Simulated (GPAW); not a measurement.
# CdI2 (P-3m1) in GPAW: equation of state

Aim: energy against volume of CdI2 in PBEsol, for its equilibrium volume and stiffness.

All numbers are computed with GPAW 26.7.0; they aren't measurements. Logs are shortened: lines on timing, memory, paths and dates and some standing lists are left out, and cuts for length are marked. The log counts tension as positive stress, the text compression.

## 1. The structure

The structure is trigonal, space group P-3m1 (No. 164). The conventional cell has a = 4.244 Å, b = 4.244 Å, c = 6.859 Å, α = 90.00°, β = 90.00°, γ = 120.00°. I (site symmetry 3m) is surrounded by 3 Cd at 2.99 Å. Cd (site symmetry -3m) is surrounded by 6 I at 2.99 Å.

## 2. Equation of state, PBEsol

run.py reads:

```python
from ase import Atoms
from ase.eos import EquationOfState
from ase.io import Trajectory
from ase.units import GPa
from gpaw import GPAW, PW, setup_paths

setup_paths.insert(0, '.')

atoms = Atoms(['I', 'I', 'Cd'],
              cell=[[4.244, 0.0, 0.0],
                    [-2.122, 3.6754118137, 0.0],
                    [0.0, 0.0, 6.859]],
              scaled_positions=[[0.6666666667, 0.3333333333, 0.7508],
                                [0.3333333333, 0.6666666667, 0.2492],
                                [0.0, 0.0, 0.0]],
              pbc=True)

traj = Trajectory('eos.traj', 'w')
volumes, energies = [], []
for x in [0.94, 0.96, 0.98, 1.0, 1.02, 1.04, 1.06]:
    a = atoms.copy()
    a.set_cell(atoms.cell * x**(1 / 3), scale_atoms=True)
    calc = GPAW(mode=PW(600),
                xc='PBEsol',
                kpts={'size': (7, 7, 4), 'gamma': True},
                occupations={'name': 'fermi-dirac', 'width': 0.05},
                nbands=24,
                convergence={'density': 1e-05, 'energy': 1e-05},
                maxiter=150,
                txt=f'eos-{x:.2f}.txt')
    a.calc = calc
    energies.append(a.get_potential_energy(force_consistent=True))
    volumes.append(a.get_volume())
    p = -a.get_stress()[:3].mean() / GPa
    calc.write(f'eos-{x:.2f}.gpw')
    traj.write(a)
    print(f'{x:.2f} {volumes[-1]:10.4f} A^3 {energies[-1]:14.6f} eV {p:9.3f} GPa', flush=True)

v0, e0, B = EquationOfState(volumes, energies, eos='birchmurnaghan').fit()
print(f'V0 = {v0:.4f} A^3, E0 = {e0:.6f} eV, B0 = {B / GPa:.2f} GPa')
```

Potentials or basis: PAW data sets generated in the run's folder for this functional, pw.

Started as:

```bash
> gpaw-setup -f PBEsol Cd I
> OMP_NUM_THREADS=1 python run.py
```

The log of the run:

```text
__  _  _
 | _ |_)|_||  |
 |__||  | ||/\| - 26.7.0

Input parameters:
  mode=PW(ecut=600.0),
  convergence={'density': 1e-05, 'energy': 1e-05},
  kpts=MonkhorstPack(size=(7, 7, 4), gamma=True),
  maxiter=150,
  nbands=24,
  occupations=Occupations(name='fermi-dirac', width=0.05),
  xc=XC(name='PBEsol')

Diagonalizing LCAO Hamiltonian
Converting LCAO to pw mode

             I

         I

       Cd

Atoms  # Å, Bohr magnetons
|   | symbol |         x |        y |        z |    initial magnetic moments |
|---|--------|-----------|----------|----------|-----------------------------|
| 0 |      I |  2.093321 | 1.208579 | 5.080138 | ( 0.0000,  0.0000,  0.0000) |
| 1 |      I | -0.000000 | 2.417159 | 1.686162 | ( 0.0000,  0.0000,  0.0000) |
| 2 |     Cd |  0.000000 | 0.000000 | 0.000000 | ( 0.0000,  0.0000,  0.0000) |

Unit cell  # Å
| periodic |         x |        y |        z |  lengths |     angles |
|----------|-----------|----------|----------|----------|------------|
|      yes |  4.186642 | 0.000000 | 0.000000 | 4.186642 |  90.000000 |
|      yes | -2.093321 | 3.625738 | 0.000000 | 4.186642 |  90.000000 |
|      yes |  0.000000 | 0.000000 | 6.766299 | 6.766299 | 120.000000 |

Number of symmetries: 12
Symmetry operations  # r_c * U_cc + t_c -> r_c
|    | kind |            matrix            |
|----|------|------------------------------|
|  0 |  σ   |  1, 1, 0,  0,-1, 0,  0, 0, 1 |
|  1 |  S6  |  1, 1, 0, -1, 0, 0,  0, 0,-1 |
|  2 |  E   |  1, 0, 0,  0, 1, 0,  0, 0, 1 |
|  3 |  C2  |  1, 0, 0, -1,-1, 0,  0, 0,-1 |
|  4 |  C2  |  0, 1, 0,  1, 0, 0,  0, 0,-1 |
|  5 |  C3  |  0, 1, 0, -1,-1, 0,  0, 0, 1 |
|  6 |  S6  |  0,-1, 0,  1, 1, 0,  0, 0,-1 |
|  7 |  σ   |  0,-1, 0, -1, 0, 0,  0, 0, 1 |
|  8 |  σ   | -1, 0, 0,  1, 1, 0,  0, 0, 1 |
|  9 |  i   | -1, 0, 0,  0,-1, 0,  0, 0,-1 |
| 10 |  C3  | -1,-1, 0,  1, 0, 0,  0, 0, 1 |
| 11 |  C2  | -1,-1, 0,  0, 1, 0,  0, 0,-1 |

BZ-sampling:
  Number of BZ points: 196
  Number of IBZ points: 28

  Monkhorst-Pack size: [7, 7, 4]
  Monkhorst-Pack shift: [0.0, 0.0, 0.125]

K-points  # in reciprocal-cell coordinates
|     |                                coordinates |     weight |
|-----|--------------------------------------------|------------|
|   0 | (  0.00000000,   0.00000000,   0.00000000) | 0.00510204 |
|   1 | (  0.00000000,   0.00000000,   0.25000000) | 0.01020408 |
|   2 | (  0.00000000,   0.00000000,   0.50000000) | 0.00510204 |
|   3 | (  0.14285714,   0.00000000,  -0.25000000) | 0.03061224 |
|   4 | (  0.14285714,   0.00000000,   0.00000000) | 0.03061224 |
|   5 | (  0.14285714,   0.00000000,   0.25000000) | 0.03061224 |
|   6 | (  0.14285714,   0.00000000,   0.50000000) | 0.03061224 |
|   7 | (  0.28571429,  -0.14285714,   0.00000000) | 0.03061224 |
|   8 | (  0.28571429,  -0.14285714,   0.25000000) | 0.06122449 |
|   9 | (  0.28571429,  -0.14285714,   0.50000000) | 0.03061224 |
| ... |                                            |            |
|  27 | (  0.42857143,   0.42857143,   0.50000000) | 0.03061224 |

Plane wave coefficients: 3448
Cutoff: 600.0 eV

Spin-components: 1 (collinear spins)
Bands:           24
Projectors:      16
Spin-degeneracy: 2
Datatype:        complex128

Parallelization:
  kpt:    1
  domain: 1
  band:   1

Density:
  Valence electrons: 26.0
  Components: 1
  Grid points: [24 24 40]
  Charge: 0.0  # |e|

Potential:
  Grid points: [24 24 40]

species:
  I:
    name:    Iodine
    Z:       53.0
    valence: 7
    core:    46
    charge:  0.0  # [|e|]
    compensation charges:
      type: gauss
      rc: 0.37  # [Å]
      lmax: 2
    cutoffs:
      filter: 2.06  # [Å]
      core: 2.90  # [Å]
    projectors
    | kind |    occ | energy [eV] | rcut [Å] |
    |------|--------|-------------|----------|
    |   5s |  2.000 |     -17.423 |    1.164 |
    |   5p |  5.000 |      -7.100 |    1.164 |
    |    s |        |       9.788 |    1.164 |
    |    p |        |      20.112 |    1.164 |
    |    d |        |       0.000 |    1.164 |

    Using partial waves for I as LCAO basis

  Cd:
    name:    Cadmium
    Z:       48.0
    valence: 12
    core:    36
    charge:  0.0  # [|e|]
    compensation charges:
      type: gauss
      rc: 0.38  # [Å]
      lmax: 2
    cutoffs:
      filter: 2.12  # [Å]
      core: 2.62  # [Å]
    projectors
    | kind |    occ | energy [eV] | rcut [Å] |
    |------|--------|-------------|----------|
    |   5s |  2.000 |      -5.696 |    1.191 |
    |   5p |  0.000 |      -1.145 |    1.228 |
    |   4d | 10.000 |     -11.735 |    1.164 |
    |    s |        |      21.516 |    1.191 |
    |    p |        |      26.066 |    1.228 |
    |    d |        |      15.476 |    1.164 |

    Using partial waves for Cd as LCAO basis

Reference energy: -539022.310916  # eV

eigensolver:
  PPCG
  Converge bands: occupied
  niter=2

density mixing:
  MSR1-Mixer
  Pratt-step length: 0.05
  Maximum mixing coefficient: 0.75
  Old densities: 10
  SVD Regularization: 0.005
  Good broyden scale: 1.0
  Trust region scale: 1.0
  Backstep threshold: 4.0
  History deletion threshold: 6.0
  Fourier metric: weight=20.0, sigma=0.015

occupation numbers:
  Fermi-Dirac:
    width: 0.0500  # eV

poisson solver:
  ecut: 4800.0  # eV

xc functional:
  name: PBEsol with 2 nearest neighbor stencil

convergence criteria:
- Maximum integral of absolute [dens]ity change: 1e-05 electrons / valence electron
- Maximum [total energy] change in last 3 cyles: 1e-05 eV / valence electron
- Maximum integral of absolute [eigenst]ate change: 4e-08 eV^2 / valence electron
maximum number of iterations: 150

SCF iterations
|iter     | |      energy | eigst |  dens |
|---------|-|-------------|-------|-------|
|iter:   1| |   -6.817276 | -0.76 |       |
|iter:   2| |   -6.747181 | -2.75 | -1.36 |
|iter:   3| |   -6.526793 | -1.83 | -1.41 |
|iter:   4| |   -6.522305 | -3.66 | -1.89 |
|iter:   5| |   -6.521733 | -4.09 | -2.46 |
|iter:   6| |   -6.521739 | -5.77 | -3.07 |
|iter:   7| |   -6.521739c| -6.87 | -3.64 |
|iter:   8| |   -6.521740c| -7.90c| -4.04 |
|iter:   9| |   -6.521740c| -8.27c| -4.76 |
|iter:  10| |   -6.521740c| -8.70c| -5.35c|

Converged in 10 steps
Energy contributions relative to reference atoms: (reference = -539022.310916)

Energy contributions:
  Kinetic:          23.074526
  Coulomb:         -20.297868
  Zero:              0.023106
  External:          0.000000
  Xc:               -9.321504
  Entropy:          -0.000000
  Spinorbit:         0.000000
  ----------------------------
  Free energy:      -6.521740
  Extrapolated:     -6.521740

dipole moment: (-6.872977, -11.904346, -22.215717)  # |e|*Ang

Fermi level: 4.612
Eigenvalues  # (at kpt = [0.000, 0.000, 0.000])
| band index |      eig [eV] | occ [0-2] |
|------------|---------------|-----------|
|          0 |        -9.141 |     2.000 |
|        ... |               |           |
|          5 |        -4.142 |     2.000 |
|          6 |        -4.142 |     2.000 |
|          7 |        -0.757 |     2.000 |
|          8 |         2.861 |     2.000 |
|          9 |         2.861 |     2.000 |
|         10 |         3.059 |     2.000 |
[... 8 lines left out ...]
|         19 |        12.447 |     0.000 |
|         20 |        12.447 |     0.000 |
|        ... |               |           |
|         23 |        13.468 |     0.000 |

Gap: 2.377 eV
Transition (v -> c):
  (s=0, k=5, n=12, [0.14, 0.00, 0.25]) -> (s=0, k=18, n=13, [0.43, 0.00, -0.25])
Direct/indirect transitions are different
Direct gap: 2.675 eV
Transition at: (s=0, k=0, n=12, [0.00, 0.00, 0.00])

Stress tensor  # eV/Ang^3
|         x |         y |         z |
|-----------|-----------|-----------|
| -0.006562 |  0.000000 |  0.000000 |
|  0.000000 | -0.006562 | -0.000000 |
|  0.000000 | -0.000000 | -0.007307 |

# Writing to eos-0.96.gpw (mode='')
```

It took 7.9 min on 1 thread of Intel Xeon at 2.50GHz (Skylake/Cascade Lake), shared host; peak memory 0.33 GiB.

Results:

* Equilibrium volume: 35.24 Å³/atom
* Bulk modulus at fixed shape and positions: 35 GPa
* Pressure derivative of the bulk modulus: 5.1

Energy against volume, from the lowest point:
| volume (Å³/atom) | energy (meV/atom) |
| --- | --- |
| 33.523 | 9.94 |
| 34.237 | 3.08 |
| 34.950 | 0.00 |
| 35.663 | 0.28 |
| 36.377 | 3.53 |
| 37.090 | 9.40 |
| 37.803 | 17.58 |

Caveat: the cell was scaled at fixed shape and fractional positions, which overstates the stiffness of a crystal with free parameters, most of all of layers and chains; this functional lacks dispersion, which binds the layers, so the pressure and a relaxed spacing across them are unreliable. The run has no spin-orbit coupling, so splittings on I are missing.
